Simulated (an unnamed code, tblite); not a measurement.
# MgBr2 with GFN1-xTB from a Python script

These are simulated results from tblite 0.8.0, not measurements. The cell began as a measured structure and was relaxed with r2SCAN+rVV10 in plane waves (unnamed code). All runs are without spin polarisation.

Space group P-3m1 (No. 164), trigonal; a = 3.827 Å, c = 6.270 Å in the conventional setting, 26.51 Å³ an atom. Mg is surrounded by 6 Br at 2.67 Å; Br is surrounded by 3 Mg at 2.67 Å.

tblite solves periodic systems at the zone centre alone, so the script builds a cluster of 3×3×2 conventional cells (54 atoms), which folds in a coarse mesh of k points.

Input script:

```python
import json
from ase import Atoms
from ase.build import make_supercell
from ase.units import Bohr, GPa, Hartree
from tblite.interface import Calculator

atoms = Atoms(['Mg', 'Br', 'Br'],
              cell=[[3.827228, 0.0, 0.0], [-1.913614, 3.314477, -0.0], [0.0, -0.0, 6.270469]],
              scaled_positions=[[-0.0, 0.0, 0.0], [0.333333, 0.666667, 0.239199], [0.666667, 0.333333, 0.760801]],
              pbc=True)
cluster = make_supercell(atoms, [[3, 0, 0], [0, 3, 0], [0, 0, 2]])
calc = Calculator('GFN1-xTB', cluster.numbers, cluster.positions / Bohr, lattice=cluster.cell[:] / Bohr, periodic=cluster.pbc)
calc.set('temperature', 0.02 / Hartree)
calc.set('max-iter', 150)
res = calc.singlepoint()
levels = res.get('orbital-energies') * Hartree
nv = round(res.get('orbital-occupations').sum() / 2)
cells = len(cluster) // len(atoms)
out = {'energy_per_cell': res.get('energy') * Hartree / cells, 'homo': levels[nv - 1], 'lumo': levels[nv],
       'stress': (-res.get('virial') * Hartree / cluster.get_volume() / GPa).tolist(), 'charges': res.get('charges')[:len(atoms)].tolist(), 'electrons': 2 * nv / cells}
json.dump(out, open('results.json', 'w'))
for key, value in out.items():
    print(key, value)
```

Command: `python run.py`.

What it printed:

```
------------------------------------------------------------
  cycle        total energy    energy error   density error
------------------------------------------------------------
      1     -151.6641748452  -1.5146791E+02   7.2303479E-01
      2     -154.2046581090  -2.5404833E+00   3.0984256E-01
      3     -154.6405212399  -4.3586313E-01   2.7794057E-01
      4     -155.1592031516  -5.1868191E-01   4.4079557E-02
      5     -155.2017924386  -4.2589287E-02   3.5036161E-03
      6     -155.2020663032  -2.7386456E-04   2.3131958E-04
      7     -155.2020668677  -5.6451469E-07   1.2132391E-04
      8     -155.2020670541  -1.8644280E-07   8.9833242E-05
      9     -155.2020672380  -1.8389511E-07   1.4471118E-06
------------------------------------------------------------

energy_per_cell -234.6257424107305
homo -11.231453972107014
lumo -8.358531942755773
stress [[2.6026618507560033, -2.1092328722744186e-05, 1.8844020237972442e-05], [-2.109232872277109e-05, 2.60263240892212, -1.2021127851075168e-05], [1.884402023802324e-05, -1.2021127851065505e-05, -1.3926904038648416]]
charges [0.35772689440321825, -0.17886445343296783, -0.17886484721270696]
electrons 16.0
```

The cycle table is in hartree for the whole cluster, and the lines after it are in eV (the energy for one cell). The printed stress is in GPa and positive in compression, and the pressure is its mean diagonal.

GFN1-xTB gives a gap of 2.87 eV. On the same cell, plane-wave PBE (unnamed code, 12×12×4 k points and the special points) gives a gap of 4.36 eV and r2SCAN a gap of 5.20 eV; on shared hosts these took about 9.3 and 24 core-seconds on the 3-atom cell. Semilocal gaps usually lie below measured ones. xTB was fitted to molecules, so gaps, charges and pressures of solids can be far off, and the gap also depends on the size of the cluster.

The same script was run on cells scaled at fixed shape and fractional coordinates:

```
volume (Å³/atom)  energy (meV/atom)  pressure (GPa, positive in compression)  gap (eV)
           23.33               89.9                                     8.71      3.32
           24.92               26.8                                     4.29      3.09
           26.51                0.0                                     1.27      2.87
           28.11               -1.8                                    -0.80      2.68
           29.70               13.8                                    -2.25      2.50
```

A Birch-Murnaghan fit puts the minimum at 27.42 Å³/atom, 3.4 % above the given cell, with a bulk modulus of 34.8 GPa at fixed shape.

xTB was fitted mostly to molecules, and a small cluster samples few k points, so gaps, pressures and kinks along a curve can be far from a solid's.

Spin-orbit coupling is left out.
